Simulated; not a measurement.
# Two inputs for SiP₂O₇

This input was run with an electronic-structure code:

```yaml
crystal:
  lattice:
    - [4.345164, 0.0, 0.0]
    - [0.0, 7.235349, 0.0]
    - [-1.503859, 0.0, 6.175065]
  atoms:
    - { symbol: Si, position: [0.5, 0.0, 0.0] }
    - { symbol: Si, position: [0.5, 0.5, 0.5] }
    - { symbol: P, position: [0.112477, 0.111524, 0.316683] }
    - { symbol: P, position: [0.887523, 0.611524, 0.183317] }
    - { symbol: P, position: [0.887523, 0.888476, 0.683317] }
    - { symbol: P, position: [0.112477, 0.388476, 0.816683] }
    - { symbol: O, position: [0.349818, 0.989369, 0.236854] }
    - { symbol: O, position: [0.650182, 0.489369, 0.263146] }
    - { symbol: O, position: [0.650182, 0.010631, 0.763146] }
    - { symbol: O, position: [0.349818, 0.510631, 0.736854] }
    - { symbol: O, position: [0.263655, 0.292003, 0.408487] }
    - { symbol: O, position: [0.736345, 0.792003, 0.091513] }
    - { symbol: O, position: [0.736345, 0.707997, 0.591513] }
    - { symbol: O, position: [0.263655, 0.207997, 0.908487] }
    - { symbol: O, position: [0.809651, 0.14248, 0.139641] }
    - { symbol: O, position: [0.190349, 0.64248, 0.360359] }
    - { symbol: O, position: [0.190349, 0.85752, 0.860359] }
    - { symbol: O, position: [0.809651, 0.35752, 0.639641] }
    - { symbol: O, position: [0.0, 0.0, 0.5] }
    - { symbol: O, position: [0.0, 0.5, 0.0] }
kpoints:
  mp_grid: { grid: [5, 3, 4] }
scf:
  occupations: { method: fermi_dirac, width: 0.02 }
  algorithm: density_mixing
hamiltonian:
  xc: pbe
  pseudopotentials: { kind: paw }
output:
  forces: true
  stress: true
  populations: true
  efg: { quadrupole_moments_barn: { O: -0.02558 }, contact_densities: true }
basis:
  ecutwfc: "250 eV"
  ecutrho_ratio: 4
```

```sh
dft run input.yaml --threads 1 --pin off --max-ram 2560MiB --backend cpu --events-out ev --progress --plain --runs-dir out
```

It converged. Of its output the block on the nuclei alone is shown, without the SCF iterations, energies, forces and stress (one atom of each set):

```
--- PAW observables at the nuclei: V_zz in 10²¹ V/m², potentials from the cell's mean, atoms counted from 1 ---
  atom   1  Si V_zz =    +3.797922   η = 0.2395   by run symmetry: allowed
            electrostatic potential = -1355.592085 V   contact ρ = 12798.358810 e/Å³
  atom   3  P  V_zz =    +4.788019   η = 0.2863   by run symmetry: allowed
            electrostatic potential = -1489.763466 V   contact ρ = 16005.645418 e/Å³
  atom   7  O  V_zz =   +11.336456   η = 0.4286   by run symmetry: allowed   C_q = -7.0118 MHz
            electrostatic potential = -619.439045 V   contact ρ = 2156.115911 e/Å³
  atom  11  O  V_zz =   +12.661406   η = 0.1394   by run symmetry: allowed   C_q = -7.8314 MHz
            electrostatic potential = -619.274853 V   contact ρ = 2154.693095 e/Å³
  atom  15  O  V_zz =   +11.550711   η = 0.3360   by run symmetry: allowed   C_q = -7.1444 MHz
            electrostatic potential = -619.452794 V   contact ρ = 2155.907314 e/Å³
  atom  19  O  V_zz =   +15.552657   η = 0.0557   by run symmetry: allowed   C_q = -9.6197 MHz
            electrostatic potential = -618.159988 V   contact ρ = 2153.222441 e/Å³
```

Problem. Can these gradients be trusted, and how do they compare with a run on standard settings?

Solution. Not as converged values. Against the standard input the change is `basis.ecutwfc`: not typed → 250 eV; `basis.ecutrho_ratio`: not typed → 4; `scf.algorithm`: not typed → density_mixing. A site carries the number of its first atom; V_zz in 10²¹ V/m².

| site | V_zz standard | η standard | V_zz here | η here |
| --- | --- | --- | --- | --- |
| Si | 3.70 | 0.24 | 3.80 | 0.24 |
| P | 4.78 | 0.29 | 4.79 | 0.29 |
| O7 | 12.59 | 0.43 | 11.34 | 0.43 |
| O11 | 14.07 | 0.14 | 12.66 | 0.14 |
| O15 | 12.84 | 0.33 | 11.55 | 0.34 |
| O19 | 17.12 | 0.06 | 15.55 | 0.06 |

The largest change of V_zz is on O19, from 17.12 to 15.55. In per cent, |V_zz| changes by +3 on Si, 0 on P, -10 to -9 on O (all sites that start above 0.5). At these positions the changed run has forces up to 0.8 eV/Å, so its atoms aren't at their own equilibrium. Its pressure is 8 GPa, against 1 GPa in the reference run. SCF iterations: 7 and 8. New warnings: cutoff below recommended. In the changed run the cutoff of 250 eV lies below the one recommended for these PAW files, so its values aren't converged ones.

Of two timed runs behind this (inputs of 20 atoms), the shorter took 15 s of wall time and the longer 28 s, on one thread of Arm Neoverse V2. The hosts were shared, and the program was a development build.
